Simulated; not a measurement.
# How much do the gradients of Cu2SO4 depend on the method?

Cell: a Materials Project structure (computed, not necessarily an observed phase).

Space group Fddd:1 (No. 70); a = 4.6060, b = 10.8710, c = 15.0136 Å.

```csv
site,Wyckoff,site symmetry,x,y,z
Cu,16g,..2,0.2500,0.2500,0.4483
S,8b,222,0.7500,0.7500,0.7500
O,32h,1,0.9348,0.8283,0.8091
```

One atom of each set is listed; the run and its k-mesh use a cell of 14 atoms with edges of 9.27, 7.85, 5.90 Å.

First run. The numbers come from a DFT calculation (PBE, plane waves and PAW, scalar-relativistic, 420 eV cutoff, Γ-centred 6×6×6 k-points, Fermi–Dirac smearing 0.02 eV).

| site | V_zz (10²¹ V/m²) | η |
| --- | --- | --- |
| Cu | -3.17 | 0.54 |
| S | -1.32 | 0.48 |
| O | 14.30 | 0.33 |

Second run. The same atoms and settings, except that the functional is r2SCAN and the cutoff is 500 eV.

Q: What does the second run give?

A: 

```json
{"site": "Cu", "V_zz": "-5.60", "η": "0.31", "change of V_zz": "-2.43"}
{"site": "S", "V_zz": "-1.30", "η": "0.39", "change of V_zz": "+0.02"}
{"site": "O", "V_zz": "14.69", "η": "0.31", "change of V_zz": "+0.39"}
```

The largest change of V_zz is on Cu, from -3.17 to -5.60. In per cent, |V_zz| changes by +77 on Cu, -2 on S, +3 on O (all sites that start above 0.5). Where |V_zz| stays above 0.1, η moves most on Cu, from 0.54 to 0.31.

Semilocal functionals underestimate gradients at Cu(I) with two or three neighbours, in Cu₂O by a fifth to nearly a half.
For the second run: At this cell the principal stresses reach 5 GPa in size with r2SCAN, which can matter for small gradients. The largest force is 0.4 eV/Å, so the atoms aren't at the calculated equilibrium and relaxing them would move these values.

Cost: of two timed runs behind this (inputs of 14 atoms), the shorter needed 67 s of wall time and the longer 2.2 min, on one thread of Arm Neoverse V1. Launch command: `dft run input.yaml --threads 1 --pin off --max-ram 2560MiB --backend cpu --events-out ev --progress --plain --runs-dir out`. The hosts were shared with other jobs. The program was a development build.
